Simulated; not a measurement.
Crystal: YNiC2.

```xyz
4
Lattice="3.6105 0.0000 0.0000 0.0000 2.2428 2.9912 0.0000 -2.2428 2.9912" Properties=species:S:1:pos:R:3 pbc="T T T"
Y     0.0000    0.0000    0.0188
Ni    1.8053    0.0000    3.6698
C     1.8053   -0.6846    1.8140
C     1.8053    0.6846    1.8140
```

The cell is a database's computed one.

| Property | Result |
| --- | --- |
| Program | unnamed code |
| Task | relaxation of cell and atoms |
| Functional | BLYP |
| Potentials or basis | built-in PAW |
| Cutoff | 420 eV (not typed: the program's choice for these potentials) |
| k mesh | 7 × 8 × 8 |
| Occupations | fermi-dirac, width 0.05 eV |
| Spin | collinear spin, ferromagnetic start |
| Starting moments | [0.0, 1.0, 0.0, 0.0] μB |

At the start: volume 12.11 Å³/atom.

Q: Where does the relaxation end?

A: It ends after 8 steps and the volume is 12.76 Å³/atom (+5.4 %); space group Amm2 (No. 38, to 0.05 Å); moment 0.00 μB per cell.

Step by step:
```tsv
step	energy change (eV)	largest force (eV/Å)	volume (Å³)
1	0.0000	0.2774	48.44
2	-0.0291	0.2961	51.78
3	-0.0604	0.1967	50.98
4	-0.0623	0.1181	50.94
5	-0.0629	0.0034	51.01
6	-0.0682	0.0035	51.01
7	-0.0681	0.0005	51.06
8	-0.0682	0.0006	51.06
```

Final structure:
```
Y Ni C
1.0
     3.67485    0.00000    0.00000
     0.00000    2.27596    3.05241
     0.00000   -2.27596    3.05241
Y Ni C
1 1 2
Direct
  0.00000 0.00187 0.00187
  0.50000 0.61557 0.61557
  0.50000 0.15313 0.45243
  0.50000 0.45243 0.15313
```

Caveat: the plane-wave basis is chosen anew once the cell has moved, so the energies of steps on either side of that aren't comparable; the PAW data sets come from PBE, with cores solved anew for the run's functional, which leaves a small shift of forces and pressure; the starting moments weren't kept.

Run time: a run of the BLYP cell relaxation behind this (4 atoms in its input) took 3.6 min on one thread of Intel Xeon at 2.3 GHz, with a peak memory of 0.56 GiB. The command was `dft run input.yaml --threads 1 --pin off --max-ram 3584MiB --backend cpu --events-out ev --progress --plain --runs-dir out`. The host was shared, so the time is rough. The program was a development build.
